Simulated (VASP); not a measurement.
Set up this calculation in VASP 6.6.1, as the native input.

```
Task                   : single point
Functional             : LDA
Potentials or basis    : VASP PAW LDA potentials, release 64 (Rb_sv, Cl)
Cutoff                 : 520 eV
k mesh                 : 6 × 6 × 6
Occupations            : gaussian, width 0.02 eV
Spin                   : no spin polarisation
Dipole correction      : no
Further INCAR settings : ALGO = Normal; EDIFF = 1e-06; NBANDS = 15
```

The structure of RbCl lies in POSCAR:

```
RbCl
1.0
    3.7846844813      0.0000000000      0.0000000000
    0.0000000000      3.7846844813      0.0000000000
    0.0000000000      0.0000000000      3.7846844813
Rb Cl
1 1
Direct
    0.0000000000      0.0000000000      0.0000000000
    0.5000000000      0.5000000000      0.5000000000
```

Measurements of this composition are mostly on another form, of space group No. 225.

These files were run (other wordings do the same):

INCAR

```
SYSTEM = RbCl
PREC     = Accurate       ! precision mode
ENCUT    = 520            ! plane-wave cutoff, eV
EDIFF    = 1E-6           ! SCF threshold, eV
ISMEAR   = 0              ! smearing method
SIGMA    = 0.02           ! smearing width, eV
LREAL    = .FALSE.        ! projectors in reciprocal space
LASPH    = .TRUE.         ! aspherical terms in the spheres
NELM     = 100            ! most SCF steps
ALGO     = Normal         ! electronic algorithm
ISIF     = 2              ! what is computed and relaxed
LWAVE    = .FALSE.        ! write WAVECAR
LCHARG   = .FALSE.        ! write CHGCAR
GGA      = CA             ! functional
NBANDS   = 15             ! bands
```

KPOINTS

```
regular mesh
0
G
  6 6 6
  0 0 0
```

Potentials or basis: VASP PAW LDA potentials, release 64 (Rb_sv, Cl).

Launch:

```bash
$ cat potpaw_LDA.64/Rb_sv/POTCAR potpaw_LDA.64/Cl/POTCAR > POTCAR
$ mpirun -np 1 vasp_std > vasp.out
```

Results of the run:

The pressure is 0.1 GPa and the band gap on the k mesh is 5.12 eV, indirect (least direct gap 5.19 eV).

Run time: 5.1 s on 1 thread of Intel(R) Xeon(R) 6975P-C (Granite Rapids) (shared host), peak memory 0.14 GiB.
